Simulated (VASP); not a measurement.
Runs of VASP 6.6.1 on ScS. The structure is cubic, space group Fm-3m (No. 225). Conventional cell: a = 5.166 Å, b = 5.166 Å, c = 5.166 Å, α = 90.00°, β = 90.00°, γ = 90.00°. Around Sc (site symmetry m-3m) lie 6 S at 2.58 Å. S (site symmetry m-3m) is surrounded by 6 Sc at 2.58 Å. 

| task | level | cell | cutoff (eV) | smearing | gap on the mesh (eV) | pressure (GPa) | relaxed volume (Å³/atom) |
| --- | --- | --- | --- | --- | --- | --- | --- |
| relaxation of cell and atoms | vdW-DF | relaxed | 600 | fermi-dirac 0.05 eV | none | 0.0 | (b) |
| relaxation of cell and atoms | vdW-DF2 | relaxed | 600 | fermi-dirac 0.05 eV | none | 0.0 | 19.05 |
| relaxation of cell and atoms | optB86b-vdW | relaxed | 600 | fermi-dirac 0.05 eV | none | 0.0 | 17.46 |
| relaxation of cell and atoms | BEEF-vdW | relaxed | 600 | fermi-dirac 0.05 eV | none | 0.0 | 17.90 |
| relaxation of cell and atoms | optPBE-vdW | relaxed | 600 | fermi-dirac 0.05 eV | none | 0.0 | 17.99 |
| single point | PBE | as given | 520 | gaussian 0.013 eV | none | 3.3 | - |
| relaxation of cell and atoms | vdW-DF-cx | relaxed | 600 | fermi-dirac 0.05 eV | none | 0.0 | (a) |
| relaxation of cell and atoms | optB88-vdW | relaxed | 600 | fermi-dirac 0.05 eV | none | 0.0 | 17.73 |
| relaxation of cell and atoms | rev-vdW-DF2 | relaxed | 600 | fermi-dirac 0.05 eV | none | 0.0 | 17.48 |

Alike in all rows: potentials or basis VASP PAW PBE potentials, release 64 (Sc_sv, S); no spin polarisation; k mesh 9 × 9 × 9.

Estimate the missing entries.

(a) 17.26; (b) 18.55.

Caveats: the PAW data sets were made with another functional, which shifts forces and pressure a little (some runs); the volume moved by +11 % from the deposited cell, more than functionals usually miss (some runs).

A gap of «none» marks a metal or a gap under the smearing width.

Run times: 9 timed runs behind this (inputs of 2 atoms) took 20 s to 5.2 min of wall time each (median 2.9 min), on one MPI rank of Intel Xeon Platinum 8559C (Emerald Rapids). For example: PBE single point, 20 s; BEEF-vdW cell relaxation, 2 min; rev-vdW-DF2 cell relaxation, 2.9 min; optB88-vdW cell relaxation, 2.9 min; vdW-DF-cx cell relaxation, 3.3 min; vdW-DF2 cell relaxation, 5.2 min. Launch command: `mpirun -np 1 vasp_std > vasp.out`. This isn't a like-for-like benchmark. The hosts were shared with other jobs.
